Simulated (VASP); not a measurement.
## From an unnamed-code input to VASP: BeS (strained measured structure)

Unnamed-code input

```yaml
crystal:
  lattice:
    - [0.0422352201, 2.4343066359, 2.4343066359]
    - [2.4343066359, 0.0422352201, 2.4343066359]
    - [2.476541856, 2.476541856, 0.0]
  atoms:
    - { symbol: Be, position: [0.0016924672, 0.0016924672, -0.0016924672] }
    - { symbol: S, position: [0.2483075328, 0.2483075328, 0.2516924672] }
kpoints:
  mp_grid: { grid: [10, 10, 10] }
  band_path:
    path:
      - [0.0, 0.0, 0.0]
      - [-0.5, -0.5, 0.0]
      - [-0.375, -0.375, 0.25]
      - [-0.375, 0.0, 0.375]
      - [0.0, 0.0, 0.5]
      - [-0.5, -0.25, 0.25]
      - [-0.0375, 0.0, 0.0375]
    npoints: 1
hamiltonian:
  xc: pbe
scf:
  occupations: { method: fermi_dirac, width: 0.02 }
  n_extra_bands: 4
output:
  forces: true
  stress: true
  eigenvalues: true
```

Question: Write VASP inputs for this cell and level of theory.

Answer: 

INCAR

```
ENCUT = 520
EDIFF = 1E-7
ISMEAR = -1
SIGMA = 0.02
LCHARG = .FALSE.
LREAL = .FALSE.
LASPH = .TRUE.
NELM = 120
LWAVE = .FALSE.
IBRION = -1
NSW = 0
ISIF = 2
NBANDS = 11
PREC = Accurate
GGA = PE
```

KPOINTS

```
KPOINTS created by Atomic Simulation Environment
0
Gamma
10 10 10
0 0 0
```

KPOINTS_OPT

```
special points
7
Reciprocal
0.0000000000 0.0000000000 0.0000000000 1
-0.5000000000 -0.5000000000 0.0000000000 1
-0.3750000000 -0.3750000000 0.2500000000 1
-0.3750000000 0.0000000000 0.3750000000 1
0.0000000000 0.0000000000 0.5000000000 1
-0.5000000000 -0.2500000000 0.2500000000 1
-0.0375000000 0.0000000000 0.0375000000 1
```

POSCAR

```
Be S
 1.0000000000000000
     0.0422352201000000    2.4343066359000001    2.4343066359000001
     2.4343066359000001    0.0422352201000000    2.4343066359000001
     2.4765418559999999    2.4765418559999999    0.0000000000000000
 Be  S
   1   1
Cartesian
 -0.0000000000000000 -0.0000000000000000  0.0082399683130899
  1.2382709279999999  1.2382709279999999  1.2089133496369102
```

VASP ran with the recommended PBE PAW datasets (8 valence electrons in the cell). Other inputs would serve too.

|  | unnamed code | VASP |
| --- | --- | --- |
| gap between bands v and c | 2.97 eV | 2.97 eV |
| least direct gap | 5.27 eV | 5.28 eV |
| pressure | 0.5 GPa | 0.5 GPa |

The two codes use different PAW datasets and cutoffs. VASP's cell holds 8 valence electrons and the unnamed code's 8. The unnamed code's stress includes a Pulay correction; VASP's doesn't.

The PBE single point behind this (2 atoms in its input) took 63 s of wall time on one MPI rank of Intel Xeon Platinum 8488C. Command: `mpirun -np 1 vasp_std`. The host was shared, so the time is rough.
